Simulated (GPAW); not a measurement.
The system is In.

```
In
1.0
     3.33548    0.00000    0.00000
    -1.66774    2.88861    0.00000
     0.00000    0.00000    5.50914
In
2
Direct
  0.66667 0.33333 0.75000
  0.33333 0.66667 0.25000
```

This isn't the form of In at room conditions, which is tetragonal.

- Program: GPAW 26.7.0
- Task: relaxation of cell and atoms
- Functional: PBEsol
- Potentials or basis: PAW data sets generated in the run's folder for this functional
- Cutoff: 600 eV
- Basis: pw
- k mesh: 8 × 8 × 4
- Occupations: fermi-dirac, width 0.05 eV
- Spin: no spin polarisation

At the start: pressure -1.6 GPa; volume 26.54 Å³/atom.

**Question.** How do energy, volume and symmetry change on relaxing?

**Answer.** Over 10 steps the energy falls by 26.4 meV/atom and the volume is 25.82 Å³/atom (-2.7 %); space group P6_3/mmc (No. 194, to 0.05 Å).

Step by step:
| step | energy change (eV) | largest force (eV/Å) | pressure (GPa) | volume (Å³) |
| --- | --- | --- | --- | --- |
| 1 | 0.0000 | 0.0000 | -1.64 | 53.08 |
| 2 | -0.0034 | 0.0000 | -1.44 | 52.77 |
| 3 | -0.0204 | 0.0000 | 1.08 | 49.73 |
| 4 | -0.0225 | 0.0000 | 0.42 | 50.40 |
| 5 | -0.0246 | 0.0000 | 0.24 | 50.61 |
| 6 | -0.0388 | 0.0000 | -0.09 | 51.32 |
| 7 | 0.0095 | 0.0001 | 0.60 | 52.25 |
| 8 | -0.0526 | 0.0000 | -0.08 | 51.81 |
| 9 | -0.0525 | 0.0000 | -0.01 | 51.60 |
| 10 | -0.0527 | 0.0000 | -0.01 | 51.65 |

Final structure:
```xyz
2
Lattice="3.2056 0.0000 0.0000 -1.6028 2.7761 0.0000 0.0000 0.0000 5.8035" Properties=species:S:1:pos:R:3 pbc="T T T"
In    1.6028    0.9254    4.3526
In    0.0000    1.8507    1.4509
```

Caveat: the real-space grid changes only in steps as the cell moves.

The PBEsol cell relaxation behind this (2 atoms in its input) needed 2.9 min on one thread of Arm Neoverse V2. The host was shared with other jobs.
